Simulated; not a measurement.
## Band edges of AlN (F-43m)

```yaml
crystal:
  lattice:
    - [0.00000, 2.18490, 2.18490]
    - [2.18490, 0.00000, 2.18490]
    - [2.18490, 2.18490, 0.00000]
  atoms:
    - { symbol: Al, position: [0.00000, 0.00000, 0.00000] }
    - { symbol: N, position: [0.25000, 0.25000, 0.25000] }
```

Level of theory, where no other is named: r²SCAN, all-electron LAPW, scalar-relativistic. k mesh 8×8×8, fixed occupations, basis error target 1 meV/atom. The cell was relaxed by PAW under this functional. The structure is one entry of a database and needn't be the stable phase.

Extrema are searched on a 16×16×16 mesh and refined by Newton steps; masses come from band slopes 0.005 Å⁻¹ away, 1/m* = (1/ħ²) d²E/dk², negative for holes (the finite step makes the lightest masses up to about 3 % heavy). k is in units of the reciprocal vectors.

Task: Where are the band edges, and is the gap direct?

Result: The valence maximum lies at Gamma (0.000, 0.000, 0.000) and the conduction minimum at X (0.000, -0.500, -0.500), so the generalised Kohn-Sham gap of 3.942 eV is indirect; the least direct gap on the mesh is 4.867 eV.

Task: What are the electron masses at the edge?

Result: The principal masses are 0.327, 0.327, 0.512 mₑ. One valley has a density-of-states mass (m₁m₂m₃)^(1/3) = 0.38; 3 valleys give N^(2/3) times that, 0.79; the direction-averaged conductivity mass 3/Σ(1/mᵢ) is 0.372 mₑ.

Task: Several bands lie at or near the hole edge, or its surface isn't an ellipsoid. What are the masses by direction?

Result: 

```tsv
direction	branch from the edge	its level at the point (eV from the edge)	m*/mₑ
100	1	0.000	-1.42
100	2	0.000	-1.42
100	3	0.000	-0.331
110	1	0.000	nearly flat
110	2	0.000	-1.42
110	3	0.000	-0.268
111	1	0.000	-4.29
111	2	0.000	-4.29
111	3	0.000	-0.252
11-2	1	0.000	-4.97
11-2	2	0.000	-2.13
11-2	3	0.000	-0.266
```

Task: Along the Cartesian direction 110 the conduction slope is 0.09541 eV·Å one step out. What is it four steps out, and what does that say?

Result: 0.3814 eV·Å, 3.997 times the first; a parabola would give 4, so the band is nearly parabolic here.

Task: What electronic dielectric constant and refractive index follow from the same bands (independent particles)?

Result: ε∞ = (4.23, 4.23, 4.23), so n ≈ √ε∞ = 2.06 (mean over directions) well under the gap and the normal reflectivity is ((n − 1)/(n + 1))² = 0.120. Local fields, left out here, lower ε∞ by several per cent.

Task: What gap does PAW give in the same cell?

Result: 3.941 eV, -1 meV from the LAPW value.

Task: Cells strained by ±0.5 % (all lengths, zz alone, equal engineering shears γ in yz, zx, xy; ions relaxed) give deformation potentials. How do the edge levels move, in eV per unit strain against the centre of the top valence set?

Result: 

```
point                 k        side  bands  level (eV)  d/dlnV  d/dε_zz    d/dγ  split/ε_zz  split/γ
Gamma    0.00 0.00 0.00     valence      3       0.000    0.00     0.00   0.00*        4.29    12.88
Gamma    0.00 0.00 0.00  conduction      1       4.867   -9.32    -9.32  -0.01*           –        –
    X  0.00 -0.50 -0.50     valence      2      -1.816    1.07    -1.75   0.00*        0.16    14.58
    X  0.00 -0.50 -0.50  conduction      1       3.942   -0.81    -2.39   0.00*           –        –
    X  -0.50 -0.50 0.00     valence      2      -1.816    1.07     6.72   0.00*        0.00    14.58
    X  -0.50 -0.50 0.00  conduction      1       3.942   -0.81     2.35   0.00*           –        –
    L    0.00 0.50 0.00     valence      2      -0.491    0.11     0.11   -2.46        8.66     6.64
    L    0.00 0.50 0.00  conduction      1       8.193   -9.51    -9.50   -4.25           –        –
    L    0.50 0.50 0.50     valence      2      -0.491    0.11     0.11    7.37        8.66     0.00
    L    0.50 0.50 0.50  conduction      1       8.193   -9.51    -9.50   12.73           –        –
```

For the triplet at Γ the single level moves against the pair by 3bε_zz and by 3√3 d (γ/2), so b = -1.43 eV and d = -4.96 eV.

Sets with another level within 0.15 eV are left out, since it mixes in under strain; the reference set stays in any case. Entries marked * vanish by symmetry to first order; what they show is the residue of the finite step. These cells use a basis error target of 0.5 meV/atom.

Caveats: semilocal gaps are low, and what follows the gap (onsets, screening, light masses) shifts with it; without spin-orbit coupling, bands that meet at the valence top are not the light and heavy holes of experiment; the frozen-core PAW files of the compared runs were fitted under PBE, their cores solved anew for this functional.

Run times: 12 timed runs behind this (inputs of 2 atoms) needed 2.4 to 62 s of wall time each (median 18 s), on one thread of Intel Xeon Platinum 8259CL (Skylake/Cascade Lake). Among them: r2SCAN band structure, 31 s. Launch command: `dft run input.yaml --threads 1 --pin off --max-ram 3072MiB --backend cpu --events-out ev --progress --plain --runs-dir out`. The hosts were shared, and the program was a development build.
